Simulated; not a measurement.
**How much do the gradients of BAs with yttrium replacing B depend on the method?**

Cell: a supercell of BAs (zinc blende type, F-43m) built from a COD entry, with the ions relaxed around the defect (PBE).

Space group F-43m (No. 216); a = 14.3310 Å.

| site | Wyckoff | site symmetry | x | y | z |
| --- | --- | --- | --- | --- | --- |
| Y | 4a | -43m | 0.0000 | 0.0000 | 0.0000 |
| B2 | 48h | ..m | 0.1692 | 0.0011 | 0.1692 |
| B5 | 16e | .3m | 0.3335 | 0.8335 | 0.1665 |
| B9 | 16e | .3m | 0.6666 | 0.6666 | 0.3334 |
| B15 | 24f | 2.mm | 0.5000 | 0.6665 | 0.5000 |
| As28 | 16e | .3m | 0.1014 | 0.8986 | 0.1014 |
| As29 | 24g | 2.mm | 0.2500 | 0.9184 | 0.2500 |
| As33 | 48h | ..m | 0.5832 | 0.7498 | 0.4168 |
| As41 | 16e | .3m | 0.4167 | 0.5833 | 0.4167 |
| As54 | 4c | -43m | 0.7500 | 0.2500 | 0.7500 |

One atom of each set is listed; the run and its k-mesh use a cell of 54 atoms with edges of 10.13, 10.13, 10.13 Å.

First run. The numbers come from a DFT calculation (PBE, plane waves and PAW, scalar-relativistic, 420 eV cutoff, Γ-centred 2×2×2 k-points, Fermi–Dirac smearing 0.01 eV).

| site | V_zz (10²¹ V/m²) | η |
| --- | --- | --- |
| Y | 0.00 | – |
| B2 | -0.31 | 0.81 |
| B5 | -0.050 | 0.00 |
| B15 | -0.027 | 0.04 |
| As28 | -24.4 | 0.00 |
| As29 | 2.13 | 0.24 |
| As33 | -0.78 | 0.69 |
| As41 | -0.70 | 0.00 |

Second run. The same atoms and settings, except that the functional is r2SCAN and the cutoff is 500 eV.

(1) What does the second run give?

Results:

(1) 

| site | V_zz | η | change of V_zz |
| --- | --- | --- | --- |
| Y | 0.00 | – | 0.00 |
| B2 | -0.32 | 0.74 | -0.01 |
| B5 | -0.047 | 0.00 | 0.00 |
| B15 | -0.027 | 0.02 | 0.00 |
| As28 | -26.0 | 0.00 | -1.56 |
| As29 | 2.11 | 0.28 | -0.02 |
| As33 | -0.78 | 0.70 | 0.00 |
| As41 | -0.73 | 0.00 | -0.03 |

The largest change of V_zz is on As28, from -24.4 to -26.0. In per cent, |V_zz| changes by -1 to +6 on As (all sites that start above 0.5). Other sites with |V_zz| of 0.02 or less aren't listed.

The defect repeats with the cell of 54 atoms, so it feels its images: sites between two images don't show the values beside a lone defect, and zeros or small values of η there can come from the images' arrangement. The relaxation keeps the site symmetry -43m of the start, so the impurity can't leave its site; a start off the site could end lower.
For the first run: With a gap of 0.9 eV on this mesh, small gradients can still move by 0.1 × 10²¹ V/m² or more as the k-mesh gets denser. The cell keeps the host's lattice, and with the defect in it the PBE pressure is 9 GPa.
For the second run: The cell keeps the host's lattice, and with the defect in it the r2SCAN pressure is 7 GPa.

Of two timed runs behind this (inputs of 54 atoms), the shorter needed 40 s of wall time and the longer 1.8 min, on 4 threads of Arm Neoverse V1 or Arm Neoverse V2. Launch command: `dft run input.yaml --threads 4 --pin off --max-ram 8192MiB --backend cpu --events-out ev --progress --plain --runs-dir out`. The machines were shared with other jobs. The program was a development build.
